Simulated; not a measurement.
Starting structure, CH put at a bridge S-Sn site (SnS, Fm-3m (No. 225), (1 0 0) face):

```
CELL_PARAMETERS angstrom
4.05837 0.00000 0.00000
0.00000 4.05837 0.00000
0.00000 0.00000 25.83941
ATOMIC_POSITIONS crystal
Sn 0.00000 0.00000 0.32895
S 0.50000 0.50000 0.32895
Sn 0.50000 0.50000 0.43583
S 0.00000 0.00000 0.43623
Sn 0.00000 0.00000 0.54347
S 0.50000 0.50000 0.54190
C 0.75000 0.25000 0.60616
H 0.75000 0.25000 0.64873
```

Theory: DFT PBEsol, scalar-relativistic, plane waves, PAW. Plane waves to 420 eV, a k mesh through Γ of 7×7×1 on the computed 8-atom cell and Gaussian smearing (0.05 eV); collinear spin from starting moments 0 0 0 0 0 0 1 0 μB. A dipole correction removes the field between periodic images along c.

Atoms 1, 2 (counted from 1) are held. The cell is fixed. Force threshold 0.03 eV/Å.

```
step E − E_final (eV) largest force (eV/Å)
   1             1.757                 2.165
   2             0.873                 2.137
   3             0.269                 1.106
   4             0.221                 2.112
   5             0.093                 0.305
   6             0.076                 0.124
   7             0.057                 0.045
   8             0.040                 0.033
   9             0.022                 0.049
  10             0.007                 0.026
  11             0.007                 0.026
  12             0.001                 0.022
  13             0.007                 0.143
  14             0.001                 0.044
  15             0.000                 0.003
```

(1) What is the final structure?

The end is the local minimum or symmetric point that this start leads to. Slab atoms move by up to 1.3 Å, so the face has restacked or been rebuilt, and the fall in energy includes that. The slab is only 5.7 Å thick, so the energy isn't converged with thickness.

Answers

(1)
```yaml
crystal:
  lattice:
    - [4.05837, 0.00000, 0.00000]
    - [0.00000, 4.05837, 0.00000]
    - [0.00000, 0.00000, 25.83941]
  atoms:
    - { symbol: Sn, position: [0.00000, 0.00000, 0.32895] }
    - { symbol: S, position: [0.50000, 0.50000, 0.32895] }
    - { symbol: Sn, position: [0.50601, 0.49399, 0.43086] }
    - { symbol: S, position: [0.00117, 0.99883, 0.42794] }
    - { symbol: Sn, position: [0.21076, 0.78924, 0.55009] }
    - { symbol: S, position: [0.70087, 0.29913, 0.56497] }
    - { symbol: C, position: [0.93412, 0.06588, 0.60554] }
    - { symbol: H, position: [0.91320, 0.08680, 0.64773] }
```

The reference crystal is the rock-salt form of SnS, which isn't its usual structure.

Cost: 1 run of about 22 core-minutes, on Intel Xeon Platinum 8375C (Ice Lake) (shared hosts).